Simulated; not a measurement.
Y:

```
Y
1.0
     0.00000    2.55199    2.55199
     2.55199    0.00000    2.55199
     2.55199    2.55199    0.00000
Y
1
Direct
  0.00000 0.00000 0.00000
```

This isn't the form of Y at room conditions, which is hcp.

```yaml
Program: an electronic-structure code
Task: relaxation of cell and atoms
Functional: PBEsol
Dispersion: D3(BJ)
Potentials_or_basis: built-in PAW
Cutoff: "420 eV (not typed: the program's choice for these potentials)"
k_mesh: 9 × 9 × 9
Occupations: fermi-dirac, width 0.15 eV
Spin: no spin polarisation
Hubbard_terms: Y d U = 5 eV
```

At the start: volume 33.24 Å³/atom.

Problem. Where does the relaxation end?

Solution. It ends after 5 steps and the volume is 39.10 Å³/atom (+17.6 %); space group Fm-3m (No. 225, to 0.05 Å).

Step by step:
```tsv
step	energy change (eV)	largest force (eV/Å)	volume (Å³)
1	0.0000	0.0000	33.24
2	-0.0673	0.0000	37.02
3	-0.0750	0.0000	38.71
4	-0.0753	0.0000	39.10
5	-0.0753	0.0000	39.10
```

Final structure:
```cif
data_structure
_symmetry_space_group_name_H-M 'P 1'
_symmetry_Int_Tables_number 1
_cell_length_a 3.8097
_cell_length_b 3.8097
_cell_length_c 3.8097
_cell_angle_alpha 60.000
_cell_angle_beta 60.000
_cell_angle_gamma 60.000
_cell_volume 39.10
loop_
_atom_site_label
_atom_site_type_symbol
_atom_site_fract_x
_atom_site_fract_y
_atom_site_fract_z
_atom_site_occupancy
Y1 Y 0.00000 0.00000 0.00000 1
```

Caveat: the volume moved by over 15 %; the plane-wave basis is chosen anew once the cell has moved, so the energies of steps on either side of that aren't comparable; U without spin polarisation on a metal has little footing; pairwise dispersion overbinds metals, which lowers pressure and volume; the PAW data sets come from PBE, with cores solved anew for the run's functional, which leaves a small shift of forces and pressure; the U is typed as a test and isn't derived for this compound.

The PBEsol+D3(BJ)+U cell relaxation behind this took 3.8 s of wall time on one thread of Arm Neoverse V2, with a peak memory of 0.28 GiB. Launch command: `dft run input.yaml --threads 1 --pin off --max-ram 2560MiB --backend cpu --events-out ev --progress --plain --runs-dir out`. The host was shared, and the program was a development build.
